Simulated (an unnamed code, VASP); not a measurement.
Given: the input of a run of the unnamed code on MnPt.

The input input.yaml:

```yaml
crystal:
  lattice:
    - [2.83, 0.0, 0.0]
    - [0.0, 2.83, 0.0]
    - [0.0, 0.0, 3.66]
  atoms:
    - { symbol: Pt, position: [0.5, 0.5, 0.5] }
    - { symbol: Mn, position: [0.0, 0.0, 0.0], spin: 4.0 }
kpoints:
  mp_grid: { grid: [9, 9, 7] }
scf:
  occupations: { method: fermi_dirac, width: 0.05 }
hamiltonian:
  xc: lda
  pseudopotentials: { kind: all_electron, lapw: { basis_error: 0.001 } }
magnetization:
  spin_polarized: true
output:
  forces: true
  stress: true
relax:
  f_tol: 0.02
  max_steps: 60
  cell: {}
```

Potentials or basis: all-electron LAPW, scalar-relativistic.

The run is started by

```bash
$ dft run input.yaml --threads 2 --pin off --max-ram 6144MiB --backend cpu --events-out ev --progress --plain --runs-dir out
```

Q: Set up the same calculation for VASP 6.6.1. Potentials or basis there: LDA PAW files Mn_pv, Pt, 600 eV.

A: As run (cutoffs and basis follow the program's own potentials, and thresholds, step limits or extra output files can differ):

INCAR

```
  PREC = Accurate
  ENCUT = 600
  EDIFF = 1E-6
  ISMEAR = -1
  SIGMA = 0.05
  LREAL = F
  LASPH = T
  NELM = 100
  ALGO = Normal
  ISIF = 3
  LWAVE = F
  LCHARG = F
  ISPIN = 2
  MAGMOM = 0 4
  LORBIT = 11
  LMAXMIX = 4
  IBRION = 2
  NSW = 40
  EDIFFG = -0.01
```

Contents of KPOINTS:

```
regular mesh
0
Gamma
  9 9 7
```

The input POSCAR:

```
MnPt
1.0
    2.8300000000      0.0000000000      0.0000000000
    0.0000000000      2.8300000000      0.0000000000
    0.0000000000      0.0000000000      3.6600000000
Pt Mn
1 1
Direct
    0.5000000000      0.5000000000      0.5000000000
    0.0000000000      0.0000000000      0.0000000000
```

Potentials or basis: VASP PAW LDA potentials, release 64 (Pt, Mn_pv).

Launch:

```sh
$ cat potpaw_LDA.64/Pt/POTCAR potpaw_LDA.64/Mn_pv/POTCAR > POTCAR
$ mpirun -np 1 vasp_std > vasp.out
```

Both were run:

|  | unnamed code | VASP |
| --- | --- | --- |
| Relaxed volume | 12.85 Å³/atom | 12.84 Å³/atom |
| Relaxed cell | a = 2.641 Å, b = 2.641 Å, c = 3.684 Å, α = 90.00°, β = 90.00°, γ = 90.00° | a = 2.640 Å, b = 2.640 Å, c = 3.685 Å, α = 90.00°, β = 90.00°, γ = 90.00° |
| Space group after relaxing | P4/mmm (No. 123) | P4/mmm (No. 123) |
| Pressure after relaxing | 0.0 GPa | 0.1 GPa |
| Net moment | 2.14 μB per cell | 2.06 μB per cell |

Where the unnamed code's input types no cutoff or centring, it takes its own default and a Γ-centred mesh.

The two programs' LDA may be different fits to the electron gas.

The magnetic state is the one that the start led to; the real crystal's order can differ.

Pressure is positive in compression.

Time and hardware:

|  | unnamed code | VASP |
| --- | --- | --- |
| wall time | 236 s | not given |
| run on | 2 threads | 1 core |
| processor | Arm Neoverse V1 | AMD EPYC 7R43 (Zen 3) |
| launch command | `dft run input.yaml --threads 2 --pin off --max-ram 6144MiB --backend cpu --events-out ev --progress --plain --runs-dir out` | `mpirun -np 1 vasp_std > vasp.out` |

Each time is that of a single run on a host shared with other jobs, which can slow it. The unnamed code's time covers its whole relaxation, of 10 steps. The unnamed code was a development build. These times show the scale of the cost.
